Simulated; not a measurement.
A run of the program:

The input input.yaml:

```yaml
crystal:
  lattice:
    - [1.3993909325, 2.4238161948, 0.0]
    - [-4.1981727975, 2.4238161948, 0.0]
    - [0.0, 0.0, 4.618273]
  atoms:
    - { symbol: Ni, position: [0.0, 0.0, 0.5], spin: 1.0 }
    - { symbol: Ni, position: [0.5, 0.5, 0.5], spin: -1.0 }
    - { symbol: O, position: [0.5, 0.1666666667, 0.293961] }
    - { symbol: O, position: [0.0, 0.6666666667, 0.293961] }
    - { symbol: O, position: [0.5, 0.8333333333, 0.706039] }
    - { symbol: O, position: [0.0, 0.3333333333, 0.706039] }
hamiltonian:
  xc: pbe
  pseudopotentials: { kind: paw }
  hubbard: { sites: [{ species: Ni, l: d, u_eff: 6.0 }] }
magnetization:
  spin_polarized: true
kpoints:
  mp_grid: { grid: [7, 4, 5] }
scf:
  occupations: { method: fermi_dirac, width: 0.05 }
output:
  forces: true
  stress: true
  eigenvalues: true
  write_density: true
  write_potential: true
  elf: true
  volumetric_format: npy
```

Potentials or basis: built-in PAW.

Launch:

```sh
$ dft run input.yaml --threads 2 --pin off --max-ram 5632MiB --backend cpu --events-out ev --progress --plain --runs-dir out
```

Hardware: 2 threads of Arm Neoverse V2, on a shared host.

**Question.** How long does it take, and how much memory?

**Answer.** Run time: 17 s on 2 threads of Arm Neoverse V2, on a shared host, peak memory 0.55 GiB. Counts: scf iterations 22, plane waves 1211, k points 44, bands 38.
